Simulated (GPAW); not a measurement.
# Cu3N (Pm-3m) in GPAW: convergence with k mesh

Aim: find how far k mesh must go before the results for Cu3N settle, at LDA. This setting moves, with any that are tied to it; all else stays.

All numbers are computed with GPAW 26.7.0; they aren't measurements. Logs are shortened: lines on timing, memory, paths and dates and some standing lists are left out, and cuts for length are marked. The log counts tension as positive stress, the text compression.

**1. The crystal as given**

Symmetry: Pm-3m, No. 221, cubic system. Conventional cell: a = 3.807 Å, b = 3.807 Å, c = 3.807 Å, α = 90.00°, β = 90.00°, γ = 90.00°. Cu (site symmetry 4/mmm) is surrounded by 2 N at 1.90 Å. N (site symmetry m-3m) is surrounded by 6 Cu at 1.90 Å.

**2. With k mesh 2 × 2 × 2**

run.py

```python
from ase.dft.bandgap import bandgap
from ase.io import read, write
from ase.units import GPa
from gpaw import GPAW, PW

atoms = read('POSCAR')

calc = GPAW(mode=PW(800),
            xc='LDA',
            kpts={'size': (2, 2, 2), 'gamma': True},
            occupations={'name': 'fermi-dirac', 'width': 0.05},
            nbands=37,
            convergence={'density': 1e-05, 'energy': 1e-05},
            maxiter=100,
            txt='gpaw.txt')
atoms.calc = calc
energy = atoms.get_potential_energy()
forces = atoms.get_forces()
stress = atoms.get_stress()
calc.write('gs.gpw')
write('result.traj', atoms)
print(f'Energy: {energy:.6f} eV')
print('Forces (eV/A):')
print(forces.round(4))
print('Stress (GPa):', (stress / GPa).round(3))
print('Fermi level:', round(calc.get_fermi_level(), 4), 'eV')
print(f'Gap: {bandgap(calc)[0]:.4f} eV, direct: {bandgap(calc, direct=True)[0]:.4f} eV')
```

POSCAR

```
Cu3N
1.0
    3.8070000000      0.0000000000      0.0000000000
    0.0000000000      3.8070000000      0.0000000000
    0.0000000000      0.0000000000      3.8070000000
Cu N
3 1
Direct
    0.0000000000      0.0000000000      0.5000000000
    0.0000000000      0.5000000000      0.0000000000
    0.5000000000      0.0000000000      0.0000000000
    0.0000000000      0.0000000000      0.0000000000
```

Potentials or basis: the program's PAW data sets (release 1.2.1) made for this functional, pw.

Command:

```console
> OMP_NUM_THREADS=1 python run.py
```

Run time: 7.4 s. Hardware: 1 thread of Intel Xeon Platinum 8488C (Sapphire Rapids), shared host; peak memory 0.18 GiB.

Results:

| Quantity | Value |
| --- | --- |
| Free energy | -20.9658 eV |
| Pressure | -5.1 GPa |
| Band gap on the k mesh | 0.09 eV, indirect (least direct gap 0.68 eV) |

**3. With k mesh 3 × 3 × 3**

run.py, as its differences from that of step 2:

```diff
@@ -9,3 +9,3 @@
             xc='LDA',
-            kpts={'size': (2, 2, 2), 'gamma': True},
+            kpts={'size': (3, 3, 3), 'gamma': True},
             occupations={'name': 'fermi-dirac', 'width': 0.05},
```

POSCAR is that of step 2.

Potentials or basis: the program's PAW data sets (release 1.2.1) made for this functional, pw.

Command:

```console
> OMP_NUM_THREADS=1 python run.py
```

Wall time 7 s (1 thread of Intel Xeon Platinum 8488C (Sapphire Rapids), shared host); peak memory 0.17 GiB.

Results:

```
Free energy            : -22.1293 eV
Pressure               : -8.6 GPa
Band gap on the k mesh : 1.66 eV, indirect (least direct gap 2.86 eV)
```

**4. With k mesh 4 × 4 × 4**

run.py, as its differences from that of step 3:

```diff
@@ -9,3 +9,3 @@
             xc='LDA',
-            kpts={'size': (3, 3, 3), 'gamma': True},
+            kpts={'size': (4, 4, 4), 'gamma': True},
             occupations={'name': 'fermi-dirac', 'width': 0.05},
```

POSCAR is that of step 3.

Command:

```console
> OMP_NUM_THREADS=1 python run.py
```

Run time: 13 s. Hardware: 1 thread of Intel Xeon Platinum 8488C (Sapphire Rapids), shared host; peak memory 0.19 GiB.

Results (log left out):

```
Free energy            : -21.9898 eV
Pressure               : -7.4 GPa
Band gap on the k mesh : 0.18 eV, indirect (least direct gap 0.71 eV)
```

**5. With k mesh 5 × 5 × 5**

run.py, as its differences from that of step 4:

```diff
@@ -9,3 +9,3 @@
             xc='LDA',
-            kpts={'size': (4, 4, 4), 'gamma': True},
+            kpts={'size': (5, 5, 5), 'gamma': True},
             occupations={'name': 'fermi-dirac', 'width': 0.05},
```

POSCAR is that of step 4.

Command:

```console
> OMP_NUM_THREADS=1 python run.py
```

Run time: 13 s. Hardware: 1 thread of Intel Xeon Platinum 8488C (Sapphire Rapids), shared host; peak memory 0.19 GiB.

It converged, with:

```yaml
Free_energy: -22.0630 eV
Pressure: -8.2 GPa
Band_gap_on_the_k_mesh: 1.43 eV, indirect (least direct gap 1.81 eV)
```

**6. With k mesh 6 × 6 × 6**

run.py, as its differences from that of step 5:

```diff
@@ -9,3 +9,3 @@
             xc='LDA',
-            kpts={'size': (5, 5, 5), 'gamma': True},
+            kpts={'size': (6, 6, 6), 'gamma': True},
             occupations={'name': 'fermi-dirac', 'width': 0.05},
```

POSCAR is that of step 5.

Potentials or basis: the program's PAW data sets (release 1.2.1) made for this functional, pw.

Command:

```console
> OMP_NUM_THREADS=1 python run.py
```

Wall time 24 s (1 thread of Intel Xeon Platinum 8488C (Sapphire Rapids), shared host); peak memory 0.2 GiB.

Results (log left out):

| Quantity | Value |
| --- | --- |
| Free energy | -22.0384 eV |
| Pressure | -7.8 GPa |
| Band gap on the k mesh | 0.20 eV, indirect (least direct gap 0.74 eV) |

**7. With k mesh 8 × 8 × 8**

run.py, as its differences from that of step 6:

```diff
@@ -9,3 +9,3 @@
             xc='LDA',
-            kpts={'size': (6, 6, 6), 'gamma': True},
+            kpts={'size': (8, 8, 8), 'gamma': True},
             occupations={'name': 'fermi-dirac', 'width': 0.05},
```

POSCAR is that of step 6.

Command:

```console
> OMP_NUM_THREADS=1 python run.py
```

It took 39 s on 1 thread of Intel Xeon Platinum 8488C (Sapphire Rapids), shared host; peak memory 0.24 GiB.

The run converged. Its results:

| Item | Value |
| --- | --- |
| Free energy | -22.0455 eV |
| Pressure | -7.9 GPa |
| Band gap on the k mesh | 0.20 eV, indirect (least direct gap 0.73 eV) |

**8. With k mesh 9 × 9 × 9**

run.py, as its differences from that of step 7:

```diff
@@ -9,3 +9,3 @@
             xc='LDA',
-            kpts={'size': (8, 8, 8), 'gamma': True},
+            kpts={'size': (9, 9, 9), 'gamma': True},
             occupations={'name': 'fermi-dirac', 'width': 0.05},
```

POSCAR is that of step 7.

Potentials or basis: the program's PAW data sets (release 1.2.1) made for this functional, pw.

Command:

```console
> OMP_NUM_THREADS=1 python run.py
```

gpaw.txt:

```text
__  _  _
 | _ |_)|_||  |
 |__||  | ||/\| - 26.7.0

Input parameters:
  mode=PW(ecut=800.0),
  convergence={'density': 1e-05, 'energy': 1e-05},
  kpts=MonkhorstPack(size=(9, 9, 9), gamma=True),
  maxiter=100,
  nbands=37,
  occupations=Occupations(name='fermi-dirac', width=0.05),
  xc=XC(name='LDA')

Diagonalizing LCAO Hamiltonian
Converting LCAO to pw mode
   .--------.
  /|        |
 * |        |
 | |        |
 | |        |
 Cu.--------.
 |Cu       /
 N---Cu---*

Atoms  # Å, Bohr magnetons
|   | symbol |        x |        y |        z |    initial magnetic moments |
|---|--------|----------|----------|----------|-----------------------------|
| 0 |     Cu | 0.000000 | 0.000000 | 1.903500 | ( 0.0000,  0.0000,  0.0000) |
| 1 |     Cu | 0.000000 | 1.903500 | 0.000000 | ( 0.0000,  0.0000,  0.0000) |
| 2 |     Cu | 1.903500 | 0.000000 | 0.000000 | ( 0.0000,  0.0000,  0.0000) |
| 3 |      N | 0.000000 | 0.000000 | 0.000000 | ( 0.0000,  0.0000,  0.0000) |

Unit cell  # Å
| periodic |        x |        y |        z |  lengths |    angles |
|----------|----------|----------|----------|----------|-----------|
|      yes | 3.807000 | 0.000000 | 0.000000 | 3.807000 | 90.000000 |
|      yes | 0.000000 | 3.807000 | 0.000000 | 3.807000 | 90.000000 |
|      yes | 0.000000 | 0.000000 | 3.807000 | 3.807000 | 90.000000 |

Number of symmetries: 48
Symmetry operations  # r_c * U_cc + t_c -> r_c
|    | kind |            matrix            |
|----|------|------------------------------|
|  0 |  E   |  1, 0, 0,  0, 1, 0,  0, 0, 1 |
|  1 |  σ   |  1, 0, 0,  0, 1, 0,  0, 0,-1 |
|  2 |  σ   |  1, 0, 0,  0, 0, 1,  0, 1, 0 |
|  3 |  C4  |  1, 0, 0,  0, 0, 1,  0,-1, 0 |
|  4 |  C4  |  1, 0, 0,  0, 0,-1,  0, 1, 0 |
|  5 |  σ   |  1, 0, 0,  0, 0,-1,  0,-1, 0 |
|  6 |  σ   |  1, 0, 0,  0,-1, 0,  0, 0, 1 |
|  7 |  C2  |  1, 0, 0,  0,-1, 0,  0, 0,-1 |
|  8 |  σ   |  0, 1, 0,  1, 0, 0,  0, 0, 1 |
|  9 |  C2  |  0, 1, 0,  1, 0, 0,  0, 0,-1 |
| 10 |  C3  |  0, 1, 0,  0, 0, 1,  1, 0, 0 |
| 11 |  S6  |  0, 1, 0,  0, 0, 1, -1, 0, 0 |
| 12 |  S6  |  0, 1, 0,  0, 0,-1,  1, 0, 0 |
| 13 |  C3  |  0, 1, 0,  0, 0,-1, -1, 0, 0 |
| 14 |  C4  |  0, 1, 0, -1, 0, 0,  0, 0, 1 |
| 15 |  S4  |  0, 1, 0, -1, 0, 0,  0, 0,-1 |
| 16 |  C3  |  0, 0, 1,  1, 0, 0,  0, 1, 0 |
| 17 |  S6  |  0, 0, 1,  1, 0, 0,  0,-1, 0 |
| 18 |  σ   |  0, 0, 1,  0, 1, 0,  1, 0, 0 |
| 19 |  C4  |  0, 0, 1,  0, 1, 0, -1, 0, 0 |
| 20 |  C2  |  0, 0, 1,  0,-1, 0,  1, 0, 0 |
| 21 |  S4  |  0, 0, 1,  0,-1, 0, -1, 0, 0 |
| 22 |  S6  |  0, 0, 1, -1, 0, 0,  0, 1, 0 |
| 23 |  C3  |  0, 0, 1, -1, 0, 0,  0,-1, 0 |
| 24 |  S6  |  0, 0,-1,  1, 0, 0,  0, 1, 0 |
| 25 |  C3  |  0, 0,-1,  1, 0, 0,  0,-1, 0 |
| 26 |  C4  |  0, 0,-1,  0, 1, 0,  1, 0, 0 |
| 27 |  σ   |  0, 0,-1,  0, 1, 0, -1, 0, 0 |
| 28 |  S4  |  0, 0,-1,  0,-1, 0,  1, 0, 0 |
| 29 |  C2  |  0, 0,-1,  0,-1, 0, -1, 0, 0 |
| 30 |  C3  |  0, 0,-1, -1, 0, 0,  0, 1, 0 |
| 31 |  S6  |  0, 0,-1, -1, 0, 0,  0,-1, 0 |
| 32 |  C4  |  0,-1, 0,  1, 0, 0,  0, 0, 1 |
| 33 |  S4  |  0,-1, 0,  1, 0, 0,  0, 0,-1 |
| 34 |  S6  |  0,-1, 0,  0, 0, 1,  1, 0, 0 |
| 35 |  C3  |  0,-1, 0,  0, 0, 1, -1, 0, 0 |
| 36 |  C3  |  0,-1, 0,  0, 0,-1,  1, 0, 0 |
| 37 |  S6  |  0,-1, 0,  0, 0,-1, -1, 0, 0 |
| 38 |  σ   |  0,-1, 0, -1, 0, 0,  0, 0, 1 |
| 39 |  C2  |  0,-1, 0, -1, 0, 0,  0, 0,-1 |
| 40 |  σ   | -1, 0, 0,  0, 1, 0,  0, 0, 1 |
| 41 |  C2  | -1, 0, 0,  0, 1, 0,  0, 0,-1 |
| 42 |  C2  | -1, 0, 0,  0, 0, 1,  0, 1, 0 |
| 43 |  S4  | -1, 0, 0,  0, 0, 1,  0,-1, 0 |
[... 67 lines left out ...]
    |------|--------|-------------|----------|
    |   4s |  1.000 |      -4.857 |    1.164 |
    |   4p |  0.000 |      -0.783 |    1.164 |
    |   3d | 10.000 |      -5.324 |    1.058 |
    |    s |        |      22.354 |    1.164 |
    |    p |        |      26.429 |    1.164 |
    |    d |        |      21.887 |    1.058 |

    Using partial waves for Cu as LCAO basis

  N:
    name:    Nitrogen
    Z:       7.0
    valence: 5
    core:    2
    charge:  0.0  # [|e|]
    compensation charges:
      type: gauss
      rc: 0.18  # [Å]
      lmax: 2
    cutoffs:
      filter: 1.11  # [Å]
      core: 0.96  # [Å]
    projectors
    | kind |    occ | energy [eV] | rcut [Å] |
    |------|--------|-------------|----------|
    |   2s |  2.000 |     -18.420 |    0.603 |
    |   2p |  3.000 |      -7.237 |    0.529 |
    |    s |        |       8.791 |    0.603 |
    |    p |        |      19.974 |    0.529 |
    |    d |        |       0.000 |    0.577 |

    Using partial waves for N as LCAO basis

Reference energy: -136324.165586  # eV

eigensolver:
  PPCG
  Converge bands: occupied
  niter=2

density mixing:
  MSR1-Mixer
  Pratt-step length: 0.05
  Maximum mixing coefficient: 0.75
  Old densities: 10
  SVD Regularization: 0.005
  Good broyden scale: 1.0
  Trust region scale: 1.0
  Backstep threshold: 4.0
  History deletion threshold: 6.0
  Fourier metric: weight=20.0, sigma=0.015

occupation numbers:
  Fermi-Dirac:
    width: 0.0500  # eV

poisson solver:
  ecut: 6400.0  # eV

xc functional:
  name: None

convergence criteria:
- Maximum integral of absolute [dens]ity change: 1e-05 electrons / valence electron
- Maximum [total energy] change in last 3 cyles: 1e-05 eV / valence electron
- Maximum integral of absolute [eigenst]ate change: 4e-08 eV^2 / valence electron
maximum number of iterations: 100

SCF iterations
|iter     | |      energy | eigst |  dens |
|---------|-|-------------|-------|-------|
|iter:   1| |  -26.593173 | +0.48 |       |
|iter:   2| |  -24.808205 | -1.49 | -0.91 |
|iter:   3| |  -22.153085 | -1.02 | -1.03 |
|iter:   4| |  -22.094802 | -3.05 | -1.77 |
|iter:   5| |  -22.054599 | -3.05 | -1.90 |
|iter:   6| |  -22.048534 | -4.35 | -2.40 |
|iter:   7| |  -22.048443 | -5.42 | -3.17 |
|iter:   8| |  -22.048425c| -5.78 | -3.57 |
|iter:   9| |  -22.048425c| -7.87c| -4.51 |
|iter:  10| |  -22.048425c| -7.52c| -4.79 |
|iter:  11| |  -22.048425c| -8.62c| -5.61c|

Converged in 11 steps
Energy contributions relative to reference atoms: (reference = -136324.165586)

Energy contributions:
  Kinetic:         -21.785068
  Coulomb:          13.897362
  Zero:              0.262997
  External:          0.000000
  Xc:              -14.423693
  Entropy:          -0.000046
  Spinorbit:         0.000000
  ----------------------------
  Free energy:     -22.048448
  Extrapolated:    -22.048425

dipole moment: (-26.006713, -26.006713, -26.006713)  # |e|*Ang

Fermi level: 5.311
Eigenvalues  # (at kpt = [0.000, 0.000, 0.000])
| band index |      eig [eV] | occ [0-2] |
|------------|---------------|-----------|
|          0 |       -11.581 |     2.000 |
|        ... |               |           |
|         11 |         2.474 |     2.000 |
|         12 |         2.729 |     2.000 |
|         13 |         2.729 |     2.000 |
|         14 |         2.729 |     2.000 |
|         15 |         3.259 |     2.000 |
|         16 |         3.259 |     2.000 |
[... 8 lines left out ...]
|         25 |        17.314 |     0.000 |
|         26 |        17.314 |     0.000 |
|        ... |               |           |
|         36 |        24.699 |     0.000 |

Gap: 0.738 eV
Transition (v -> c):
  (s=0, k=33, n=18, [0.44, 0.44, 0.33]) -> (s=0, k=30, n=19, [0.44, 0.44, 0.00])
Direct/indirect transitions are different
Direct gap: 1.142 eV
Transition at: (s=0, k=32, n=18, [0.44, 0.44, 0.22])

Forces  # eV/Ang
|        x |       y |       z |
|----------|---------|---------|
|  0.00000 | 0.00000 | 0.00000 |  # Cu   0
|  0.00000 | 0.00000 | 0.00000 |  # Cu   1
| -0.00000 | 0.00000 | 0.00000 |  # Cu   2
|  0.00000 | 0.00000 | 0.00000 |  # N    3

Stress tensor  # eV/Ang^3
|        x |        y |        z |
|----------|----------|----------|
| 0.049939 | 0.000000 | 0.000000 |
| 0.000000 | 0.049939 | 0.000000 |
| 0.000000 | 0.000000 | 0.049939 |

# Writing to gs.gpw (mode='')
```

Run time: 39 s. Hardware: 1 thread of Intel Xeon Platinum 8488C (Sapphire Rapids), shared host; peak memory 0.24 GiB.

Results:

* Free energy: -22.0484 eV
* Pressure: -8.0 GPa
* Band gap on the k mesh: 0.74 eV, indirect (least direct gap 1.14 eV)

**9. Summary**

```tsv
k mesh	energy less the tightest run, at zero smearing (meV/atom)	pressure (GPa)	gap on the mesh (eV)	SCF cycles	CPU time (s)	peak memory (GiB)
2 × 2 × 2	276.32	-5.10	0.089	12	7.4	0.18
3 × 3 × 3	-20.23	-8.63	1.663	11	6.9	0.17
4 × 4 × 4	15.15	-7.40	0.180	11	13	0.19
5 × 5 × 5	-3.65	-8.17	1.430	11	13	0.19
6 × 6 × 6	2.70	-7.84	0.200	11	24	0.2
8 × 8 × 8	0.87	-7.95	0.205	11	39	0.24
9 × 9 × 9	0.00	-8.00	0.738	11	39	0.24
```

Against the tightest run, the energy stays within 1 meV/atom from 8 × 8 × 8 on; the pressure stays within 0.1 GPa from 8 × 8 × 8 on. Not settled before the last step: the gap on the mesh (to 0.01 eV). Meshes of other sizes hit other points, so gaps and Fermi surfaces needn't settle smoothly. The tightest run that finished is the yardstick and may itself not be fully converged.

Caveats: with these Cu and Au data sets, volumes or pressures lay over 1.5 % or 2 GPa off other programs in two to four cells of ten; an odd mesh through Γ misses points on the zone boundary, where band edges often lie.
